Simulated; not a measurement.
## ZnCu₂ under strain

These are results of DFT PBE, scalar-relativistic, plane waves, PAW, not measurements. Settings: 420 eV cutoff, 18×18×8 k-mesh, Gaussian smearing of 0.10 eV, no spin polarisation.

Reference structure (relaxed):

```yaml
crystal:
  lattice:
    - [2.63297, 0.00000, 0.00000]
    - [-1.31648, 2.28022, 0.00000]
    - [0.00000, 0.00000, 6.34935]
  atoms:
    - { symbol: Zn, position: [0.00000, 0.00000, 0.00000] }
    - { symbol: Cu, position: [0.33333, 0.66667, 0.66235] }
    - { symbol: Cu, position: [0.66667, 0.33333, 0.33765] }
```

Deformation: uniaxial strain along c, with the lengths of a and b and the atoms relaxed and the angles held, all within the symmetry that the strain leaves. Energies are extrapolated to zero smearing. Stress is positive in compression, on the Cartesian axes of the cell above.

```
strain (%)  ΔE (meV/atom) a (Å) b (Å) c (Å)  σxx (GPa)  σyy (GPa)  σzz (GPa)
      -3.0            6.3  2.659  2.659  6.159      -0.01      -0.01       5.06
      -1.5            1.6  2.645  2.645  6.254      -0.01      -0.01       2.57
      +0.0            0.0  2.633  2.633  6.349       0.00       0.00       0.00
      +1.5            1.6  2.623  2.623  6.445       0.00       0.00      -2.47
```

Wall times with 3 atoms in the input, where recorded: PBE single point, 13 s; PBE cell relaxation (3 runs), 2.1 min each. They ran on one thread (processor not recorded). Launch command of the longest: `dft run input.yaml --threads 1 --pin off --max-ram 1331MiB --backend cpu --events-out ev --progress --plain --runs-dir out`. This isn't a like-for-like benchmark. The program was a development build.
